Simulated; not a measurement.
**Cu3SbS4: reading a single point**

```
S Sb Cu
1.0
    -2.69992    2.69992    5.39038
     2.69992   -2.69992    5.39038
     2.69992    2.69992   -5.39038
S Sb Cu
4 1 3
Direct
  0.61685 0.61685 0.49154
  0.38315 0.87469 0.00000
  0.12531 0.12531 0.50846
  0.87469 0.38315 0.00000
  0.00000 0.00000 0.00000
  0.25000 0.75000 0.50000
  0.75000 0.25000 0.50000
  0.50000 0.50000 0.00000
```

Single point with r2SCAN, collinear spin. Cutoff 500 eV, PAW datasets, 5×5×5 Γ-centred k mesh, tetrahedron filling.

The state carries no moments; the state need not be the lowest.

(1) Which atom feels the largest force, and which way?

(2) Is it stable against the elements?

(3) What do density and ELF say about some of the short contacts?

(4) Is the cell too large or too small?

(5) Metal or insulator? Give the gap.

Origin: a database entry at a rescaled volume. Caveats: empty levels are not fully converged; the input typed no starting moments; no spin-orbit coupling, which can shift this gap by tenths of an eV; forces and stress under tetrahedra may miss the slope of the energy.

Results:

(1) The largest is on S1 (and as large on other atoms): 0.57 eV/Å, components (-0.33, -0.33, -0.31). It makes 73° with the line to a nearest neighbour, Cu6 at 2.31 Å.

(2) -0.30 eV an atom against the elements' usual phases (free molecules for gases, crystals otherwise, with no correction for O₂ or N₂), so it is bound against them; other compounds may still compete. Relaxing would lower it.

(3) S–Cu at 2.31 Å: least valence density 0.48 e/Å³ and ELF 0.21 there. S–Sb at 2.39 Å: least valence density 0.65 e/Å³ and ELF 0.56 there. These are pseudo-fields; inside the PAW spheres they differ from the all-electron ones.

(4) The pressure is -0.5 GPa (compression positive), so with the atoms held at these fractions the cell is close to zero pressure.

(5) The gap is 0.04 eV, direct at the points sampled. A semilocal functional usually gives too small a gap.

The run behind this (8 atoms in its input) took 4.3 min (wall time) on one thread (processor not recorded). The program was a development build.
